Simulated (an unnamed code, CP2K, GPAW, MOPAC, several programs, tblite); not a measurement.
## What each method gives for Ca3AsBr3 (Pm-3m)

A 7-atom cell of Ca3AsBr3 (Pm-3m) from a materials database, relaxed with r2SCAN in the unnamed code, was computed with several methods. The symmetry is Pm-3m (No. 221, cubic); conventional cell a = 5.922 Å, 29.66 Å³ an atom. Ca is surrounded by 2 As at 2.96 Å and 4 Br at 2.96 Å; As is surrounded by 6 Ca at 2.96 Å; Br is surrounded by 4 Ca at 2.96 Å. No spin polarisation and no zero-point or thermal motion.

```xyz
7
Lattice="5.9216 0.0000 0.0000 0.0000 5.9216 0.0000 0.0000 0.0000 5.9216" Properties=species:S:1:pos:R:3 pbc="T T T"
Ca    2.9608    0.0000    0.0000
Ca    0.0000    2.9608    0.0000
Ca    0.0000    0.0000    2.9608
As    0.0000    0.0000    0.0000
Br    0.0000    2.9608    2.9608
Br    2.9608    0.0000    2.9608
Br    2.9608    2.9608    0.0000
```

Gaps and times are for a single point on this cell; volume and bulk modulus come from each method's own relaxation or energy curve at fixed shape. Times are rough, from shared hosts (Arm Neoverse V1), and each method has its own mesh and cell size. A dagger marks a closed or tiny gap in a crystal that DFT finds insulating: a failure of the method or a wrong SCF state. A star marks a curve whose lowest point is an end point. PM6 (MOPAC), PM7 (MOPAC), GFN1-xTB (tblite), GFN2-xTB (tblite) treat a cluster of cells at its zone centre, which samples few k points: where these miss a band edge, the gap comes out too large for that reason alone. Gaps from k meshes are read at a limited set of points (mesh, symmetry points, PBE's band edges), so each method's own least gap may be somewhat smaller. xTB and the PM methods were fitted mostly to molecules, and can miss a solid's gap by electronvolts. Minimal bases can be far off for gaps. GLLB-SC's gap includes the derivative discontinuity. d marks a direct gap, i an indirect one (no mark: not told apart), a dash a value that wasn't computed or didn't pass its checks.

| method | kind | gap (eV) | own volume (Å³/atom) | bulk modulus (GPa) | atoms computed | processor time |
| --- | --- | --- | --- | --- | --- | --- |
| light PBE (260 eV, its own mesh) | light plane-wave | 1.62 d | – | – | 7 | 2.1 s |
| GFN1-xTB (tblite) | tight binding | 0.00† | 26.76* | – | 56 | – |
| PM6 (MOPAC) | semi-empirical | 2.92 | – | – | 56 | – |
| GFN2-xTB (tblite) | tight binding | 2.02 | – | – | 56 | – |
| PM7 (MOPAC) | semi-empirical | 3.44 | – | – | 56 | – |
| PBE | semilocal | 1.64 d | 30.20 | 34 | 7 | 8.7 s |
| PBE/SZV (CP2K) | small basis | 1.32 d | – | – | 7 | – |
| r2SCAN | semilocal | 2.01 d | 29.66 | 38 | 7 | 22 s |
| PBE/DZVP (CP2K) | small basis | 1.77 d | 30.71 | 34 | 7 | – |
| GLLB-SC (GPAW) | model potential | 3.63 | – | – | 7 | – |

Against r2SCAN (2.01 eV) and with closed or daggered gaps left aside, the nearest gap at the points sampled is that of GFN2-xTB (tblite) (+0.01 eV) and the farthest that of GLLB-SC (GPAW) (+1.62 eV). r2SCAN is only a yardstick of convenience: semilocal gaps usually lie below measured ones, which GLLB-SC and hybrids aim to mend.

Volumes against r2SCAN's: PBE +1.8 %, PBE/DZVP (CP2K) +3.5 %.

The runs are scalar-relativistic, without spin-orbit coupling.
